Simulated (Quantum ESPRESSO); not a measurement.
## SnS under changes of volume

One of the cells (24.389 Å³/atom); the others are scaled copies at fixed shape and fractional positions:

```
CELL_PARAMETERS angstrom
0.00000 2.90000 2.90000
2.90000 0.00000 2.90000
2.90000 2.90000 0.00000
ATOMIC_POSITIONS crystal
Sn 0.50000 0.50000 0.50000
S 0.00000 0.00000 0.00000
```

Measurements of this composition are mostly on another form, of space group No. 62.

| Item | Value |
| --- | --- |
| Program | Quantum ESPRESSO 7.5 |
| Functional | PBE |
| Potentials or basis | SSSP 1.3 efficiency PBE |
| Cutoff | 816 eV |
| Density cutoff | 6531 eV |
| k mesh | 8 × 8 × 8 |
| Occupations | fermi-dirac, width 0.05 eV |
| Spin | no spin polarisation |

```tsv
volume (Å³/atom)	energy over the lowest point (meV/atom)	pressure (GPa)	gap on the mesh (eV)
22.926	32.53	5.5	0.71
23.413	?	?	?
23.901	8.23	2.6	0.66
24.389	2.30	1.3	0.63
24.877	0.00	0.2	0.53
25.365	0.99	-0.8	0.44
25.852	4.96	-1.8	0.35
```

Problem. What does the run at 23.413 Å³/atom give?

Solution. Energy over the lowest point 18.16 meV/atom; pressure 4.0 GPa; gap on the mesh 0.68 eV.

Worked out: A Birch-Murnaghan fit of order 3 (a polynomial in V^(-2/3)) to the other rows has its minimum at 24.97 Å³/atom with B0 = V·E''(V) = 54 GPa and B' = 4.0. It gives 18.18 meV/atom at 23.413 Å³/atom, against the run's 18.16, and -dE/dV = 4.0 GPa, against 4.0. A parabola through the other rows of the gap, of slope -1.1 eV per unit of ln V there, gives 0.70 eV, against the run's 0.68.

Energies are extrapolated to zero smearing.

Caveats: spin-orbit coupling is left out, which moves the levels of the heavy elements.

A mesh can miss the band edges.

Cost: 7 timed runs behind this (PBE single point; inputs of 2 atoms) took 27 to 31 s of wall time each (median 28 s), on one thread of Intel Xeon Platinum 8488C (Sapphire Rapids). Launch command: `OMP_NUM_THREADS=1 pw.x -in pw.in > pw.out`. The hosts were shared, so the times are rough.
